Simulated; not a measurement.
What a change of settings does to a run on In$_{2}$Au

The geometry is COD entry 9009001, unchecked; take it as a test cell.

First run: DFT, PBE, all-electron LAPW, scalar-relativistic.

Command: `dft run input.yaml --threads 1 --pin off --max-ram 4096MiB --backend cpu --events-out ev --progress --plain --runs-dir out` The run took 67 s on 1 thread of Arm Neoverse V2, on a shared host, peak memory 0.61 GiB.

```yaml
crystal:
  lattice:
    - [0.0, 3.251, 3.251]
    - [3.251, 0.0, 3.251]
    - [3.251, 3.251, 0.0]
  atoms:
    - { symbol: In, position: [0.25, 0.25, 0.25] }
    - { symbol: In, position: [0.75, 0.75, 0.75] }
    - { symbol: Au, position: [0.0, 0.0, 0.0] }
kpoints:
  mp_grid: { grid: [10, 10, 10] }
  band_path:
    path:
      - [0.0, 0.0, 0.0]
      - [0.5, 0.0, 0.5]
      - [0.625, 0.25, 0.625]
      - [0.375, 0.375, 0.75]
      - [0.0, 0.0, 0.0]
      - [0.5, 0.5, 0.5]
      - [0.5, 0.25, 0.75]
      - [0.5, 0.0, 0.5]
    npoints: 14
scf:
  occupations: { method: fermi_dirac, width: 0.05 }
hamiltonian:
  xc: pbe
  pseudopotentials: { kind: all_electron, lapw: { basis_error: 0.0005 } }
output:
  forces: true
  stress: true
  eigenvalues: true
  populations: true
  dos: { projected: true, de: 0.2, e_range: [-14, 8] }
```

Result: converged; pressure 5.63 GPa; 8 SCF iterations.

Spin–orbit coupling is left out, though it moves levels of the heavy atoms by tenths of an eV or more.

The input is then changed:

```diff
@@ -22,7 +22,7 @@
     npoints: 14
 scf:
-  occupations: { method: fermi_dirac, width: 0.05 }
+  occupations: { method: methfessel_paxton, width: 0.3 }
 hamiltonian:
-  xc: pbe
+  xc: revpbe
   pseudopotentials: { kind: all_electron, lapw: { basis_error: 0.0005 } }
 output:
@@ -31,4 +31,3 @@
   eigenvalues: true
   populations: true
-  dos: { projected: true, de: 0.2, e_range: [-14, 8] }
```

**Question.** Predict the outcome of the changed run.

**Answer.** It converged; pressure 7.35 GPa; 12 SCF iterations.
